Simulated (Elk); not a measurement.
# Dy: Fourier components of the all-electron density

```yaml
crystal:
  lattice:
    - [-2.00038, 2.00038, 2.00038]
    - [2.00038, -2.00038, 2.00038]
    - [2.00038, 2.00038, -2.00038]
  atoms:
    - { symbol: Dy, position: [0.00000, 0.00000, 0.00000] }
```

Structure from Materials Project entry mp-10751 (possibly hypothetical), not relaxed further.

Semilocal functionals without a Hubbard term describe localised f shells poorly; where the shell is localised, the real material differs.

Runs of this kind can end on a higher state of the open shell or of the magnetic order, so this needn't be the ground state of the method.

No spin–orbit coupling, which matters for the heavy atoms here.

Level of theory: DFT, PBE, all-electron APW+lo, Dirac cores, scalar-relativistic bands (Elk 11.2.3 with local patches).

Settings: a Γ-centred 12×12×12 k mesh, Fermi–Dirac smearing of 0.0272 eV, R·Kmax = 8 on the mean sphere radius, lmax = 10, spin-polarised from start moments Dy up, ending with a cell moment of 4.43 μB; no run of a second program bears this one out, and levels, gaps and moments can depend on Elk's basis and start.

|F| is in electrons for the cell listed above (1 atom), for atoms at rest (no thermal factor, no anomalous dispersion); h k l refer to that cell's reciprocal vectors, one member of each set of equal d and |F|.

```
  h k l  count   d (Å)  sin θ/λ (1/Å)  F modulus (e)
 1 0 -1     12  2.8290          0.177          56.32
1 -1 -1      6  2.0004          0.250          51.43
 0 2 -1     24  1.6333          0.306          47.63
  2 0 0     12  1.4145          0.353          44.66
 2 -1 1     24  1.2652          0.395          42.28
 1 -3 1      8  1.1549          0.433          40.30
 0 1 -3     48  1.0692          0.468              ?
 2 -2 2      6  1.0002          0.500              ?
 1 3 -2     24  0.9430          0.530          35.71
 3 -3 0     12  0.9430          0.530          35.68
3 -1 -3     24  0.8946          0.559          34.50
  1 2 1     24  0.8530          0.586          33.50
 2 0 -4     24  0.8167          0.612          32.48
 0 1 -4     48  0.7846          0.637          31.53
 3 2 -3     24  0.7846          0.637          31.53
 3 2 -4     48  0.7304          0.685          29.90
  4 0 0     12  0.7072          0.707              ?
 4 -4 1     24  0.6861          0.729          28.45
 2 -5 1     24  0.6861          0.729          28.60
  1 3 1     24  0.6668          0.750          27.91
```

Q: Fill in the row 0 1 -3.

A: |F| = 38.55 e.

Q: Fill in the row 2 -2 2.

A: |F| = 37.04 e.

Q: Fill in the row 4 0 0.

A: |F| = 29.13 e.

Q: What is F(000)?

A: The number of electrons in the cell, 66.

The Elk run behind this took 2.2 min (wall time) on one thread (processor not recorded).
